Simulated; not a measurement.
Runs of the program on SnSb (Stistaite). It takes space group R-3m (No. 166, trigonal). The conventional cell has a = 4.307 Å, b = 4.307 Å, c = 10.721 Å, α = 90.00°, β = 90.00°, γ = 120.00°. Sb (site symmetry -3m) is surrounded by 6 Sn at 3.06 Å. Sn (site symmetry -3m) is surrounded by 6 Sb at 3.06 Å.

```tsv
level	pressure (GPa)	relaxed volume (Å³/atom)
LDA	0.0	27.53
PBEsol	0.0	28.20
RPBE	0.0	30.50
PBE	0.0	(b)
revPBE	0.0	(a)
```

Alike in all rows: task relaxation of cell and atoms; potentials or basis all-electron LAPW, scalar-relativistic; no spin polarisation; cell relaxed; k mesh 8 × 8 × 8; smearing fermi-dirac 0.05 eV; basis error allowed 0.001 eV/atom.

Q: Estimate the missing entries.

A: (a) 30.25; (b) 29.66.

Cost: 5 timed runs behind this (inputs of 2 atoms) needed 16 to 22 s of wall time each (median 20 s), on one thread of AMD EPYC 9R45 (Zen 5). The hosts were shared, and the program was a development build.
